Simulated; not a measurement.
Input and command of a calculation (plane waves; scalar-relativistic PAW potentials unless the input names others):

```yaml
crystal:
  lattice:
    - [-2.8806669973, 2.8806669973, 5.3207758177]
    - [2.8806669973, -2.8806669973, 5.3207758177]
    - [2.8806669973, 2.8806669973, -5.3207758177]
  atoms:
    - { symbol: Zn, position: [0.75, 0.25, 0.5] }
    - { symbol: Ag, position: [0.5, 0.5, 0.0] }
    - { symbol: Ag, position: [0.25, 0.75, 0.5] }
    - { symbol: Ge, position: [0.0, 0.0, 0.0] }
    - { symbol: S, position: [0.0906677867, 0.1181824132, 0.4540567429] }
    - { symbol: S, position: [0.6641256703, 0.6366110438, 0.5459432571] }
    - { symbol: S, position: [0.8818175868, 0.3358743297, 0.9724853735] }
    - { symbol: S, position: [0.3633889562, 0.9093322133, 0.0275146265] }
basis:
  ecutwfc: 30
kpoints:
  mp_grid: { grid: [8, 8, 8] }
hamiltonian:
  xc: pbe
scf:
  occupations: { method: gaussian, width: 0.02 }
  max_iter: 75
output:
  forces: true
  eigenvalues: true
  stress: true
```

```bash
dft run input.yaml --threads 4 --pin off --max-ram 9216MiB --backend cpu --events-out ev --progress --plain --runs-dir out
```

Abridged log:
```
Basis set: ecut = 30 eV, 61 PW (Γ), exchange–correlation on 24×24×24 points (8 copies of the dense FFT grid, shifted against one another)
Bands: 53, of which v1, the nominal top of the filled ones, is band 44 counted from 1 (43 counted from 0)
Symmetry: 4 space group operations
k-points: 78 of 512 (time reversal used)
SCF iter   1: F=—  HF=-24523.924814 eV  |F-HF|=—  |Δ(HF+E_count)|=         —  Δρ=1.50e0  dr2=4.36e3  ethr=1.77e-3  ⟨swp⟩=1.0  Hψ=5142  notcnv=0
SCF iter   2: F=—  HF=-21065.666645 eV  |F-HF|=—  |Δ(HF+E_count)|=    3.46e3  Δρ=2.50e-1  dr2=2.49e2  ethr=1.77e-3  ⟨swp⟩=7.0  Hψ=26765  notcnv=0  defer=202
SCF iter   3: F=—  HF=-20885.219558 eV  |F-HF|=—  |Δ(HF+E_count)|=    1.80e2  Δρ=4.52e-2  dr2=8.12e0  ethr=1.77e-3  ⟨swp⟩=4.7  Hψ=10042  notcnv=0  defer=190
SCF iter   4: F=—  HF=-20879.850930 eV  |F-HF|=—  |Δ(HF+E_count)|=    5.37e0  Δρ=8.33e-3  dr2=2.86e-1  ethr=1.77e-3  ⟨swp⟩=2.3  Hψ=5897  notcnv=0  defer=177
SCF iter   5: F=—  HF=-20879.682769 eV  |F-HF|=—  |Δ(HF+E_count)|=   1.68e-1  Δρ=1.23e-3  dr2=8.23e-3  ethr=3.25e-4  ⟨swp⟩=3.5  Hψ=5867  notcnv=0  defer=179
SCF iter   6: F=—  HF=-20879.678401 eV  |F-HF|=—  |Δ(HF+E_count)|=   4.37e-3  Δρ=3.19e-4  dr2=6.85e-4  ethr=9.35e-6  ⟨swp⟩=2.7  Hψ=5427  notcnv=0  defer=183
SCF iter   7: F=—  HF=-20879.678030 eV  |F-HF|=—  |Δ(HF+E_count)|=   3.71e-4  Δρ=7.17e-5  dr2=2.96e-5  ethr=7.78e-7  ⟨swp⟩=2.1  Hψ=4827  notcnv=0  defer=179
SCF iter   8: F=—  HF=-20878.657155 eV  |F-HF|=—  |Δ(HF+E_count)|=    1.02e0  Δρ=8.30e-5  dr2=1.44e-5  ethr=3.36e-8  ⟨swp⟩=3.3  Hψ=8516  notcnv=0  defer=184
SCF iter   9: F=—  HF=-20878.657152 eV  |F-HF|=—  |Δ(HF+E_count)|=   3.34e-6  Δρ=4.79e-5  dr2=5.40e-6  ethr=1.63e-8  ⟨swp⟩=1.0  Hψ=3948  notcnv=0  defer=184
SCF iter  10: F=—  HF=-20878.657150 eV  |F-HF|=—  |Δ(HF+E_count)|=   1.94e-6  Δρ=1.12e-5  dr2=3.53e-7  ethr=6.14e-9  ⟨swp⟩=1.8  Hψ=4169  notcnv=0  defer=184
SCF iter  11: F=-20878.657150 eV  HF=-20878.657150 eV  |F-HF|=1.99e-9  |Δ(HF+E_count)|=   1.30e-7  Δρ=1.08e-6  dr2=3.58e-9  ethr=1.14e-10  ⟨swp⟩=10.1  Hψ=14436  notcnv=0
SCF 1 converged in 11 iterations: F = -20878.657150 eV  dr2 = 3.58e-9
SCF converged after 11 iterations
Free energy (F): -20878.657150 eV
Harris-Foulkes:  -20878.657150 eV  (|F-HF|=1.99e-9)
Internal energy: -20878.656129 eV  (E = F + TS)
E sigma→0 (E₀):  -20878.656639 eV
Entropy (-TS):   -0.001021 eV (-0.128 meV/atom)
Fermi energy:    27.411594 eV
--- Forces (eV/Å), atoms counted from 1 ---
  atom   1  Zn     0.00000000     0.00000000     0.00000000
  atom   2  Ag     0.00000000     0.00000000     0.00000000
  atom   3  Ag     0.00000000     0.00000000     0.00000000
  atom   4  Ge     0.00000000     0.00000000     0.00000000
  atom   5  S     17.56901996    -8.57176672   -12.06084010
  atom   6  S    -17.56901996     8.57176672   -12.06084010
  atom   7  S     -8.57176672   -17.56901996    12.06084010
  atom   8  S      8.57176672    17.56901996    12.06084010
--- Stress (GPa, compression-positive) ---
    -1868.783361       0.000000       0.000000
        0.000000   -1868.783361       0.000000
        0.000000       0.000000   -1951.758851
  P = ⅓ Tr σ = -1896.4419 GPa (-18964.419 kbar)
```

Question: What should be changed?

Answer: The fault is a cutoff far too low (basis.ecutwfc: 420 → 30, the first being the value of the sound run). Setting it back cures it. The log, from which this was withheld above, says: «Warning: basis.ecutwfc = 30 eV is below the records' recommended 420 eV, and the density's cutoff is lower with it unless basis.ecutrho_ratio is high enough to keep the records' density cutoff: compare with a run at a higher cutoff» The run converged all the same, with an energy at zero smearing 691.0 eV/atom above the reference's, pressure -1896.44 GPa, largest force 22.970 eV/Å, no gap on the mesh, so convergence alone doesn't show that an input is right. A reference run on usual settings, whose relaxation ended at this geometry, converged, and the end of its own relaxation has pressure 0.01 GPa, largest force 0.002 eV/Å, gap on the mesh 0.83 eV.

Time: 1.6 s on 4 threads of Intel(R) Xeon(R) 6975P-C (Granite Rapids), with other jobs on the host, peak memory 0.42 GiB.